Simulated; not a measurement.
Runs of the program on Sr2CuO3. The structure is orthorhombic, space group Immm (No. 71). Conventional cell: a = 3.485 Å, b = 3.912 Å, c = 12.688 Å, α = 90.00°, β = 90.00°, γ = 90.00°. Sr (site symmetry mm2) is surrounded by 7 O at 2.52 to 2.62 Å. Cu (site symmetry mmm) has 4 O at 1.95 to 1.96 Å as nearest neighbours. O (site symmetry mmm) has 2 Cu at 1.96 Å as nearest neighbours. Around O (site symmetry mm2) lie 1 Cu at 1.95 Å.

| level | pressure (GPa) | relaxed volume (Å³/atom) |
| --- | --- | --- |
| revPBE+D3(BJ) | 0.0 | 14.45 |
| BLYP+D4 | 0.0 | 14.77 |
| RPBE+D4 | 0.0 | (b) |
| RPBE+D3(BJ) | 0.0 | 12.58 |
| revPBE+D4 | 0.0 | 14.66 |
| BLYP+D3(BJ) | 0.0 | (a) |

Alike in all rows: task relaxation of cell and atoms; potentials or basis built-in PAW; no spin polarisation; cell relaxed; k mesh 10 × 10 × 10; cutoff (eV) 420; smearing fermi-dirac 0.05 eV.

Task: Fill in the values left out.

Result: (a) 14.42; (b) 14.76.

Caveats: the plane-wave basis is chosen anew once the cell has moved, so the energies of steps on either side of that aren't comparable; the run has no spin polarisation; the PAW data sets come from PBE, with cores solved anew for the run's functional, which leaves a small shift of forces and pressure; the volume moved by -13 % from the deposited cell, more than functionals usually miss (some runs); an odd number of electrons without spin polarisation forces a metal (some runs); a magnetic or distorted state may lie lower (some runs).

Runs at the PBE level aren't shown here.

Wall time of the runs with 6 atoms in the input: BLYP+D3(BJ) cell relaxation, 37 s; BLYP+D4 cell relaxation, 50 s; revPBE+D3(BJ) cell relaxation, 53 s; RPBE+D3(BJ) cell relaxation, 54 s; RPBE+D4 cell relaxation, 65 s; revPBE+D4 cell relaxation, 73 s. They ran on 2 threads of Intel Xeon 6975P-C (Granite Rapids). The times give a sense of scale, and aren't a controlled comparison. The hosts were shared, so the times are rough. The program was a development build.
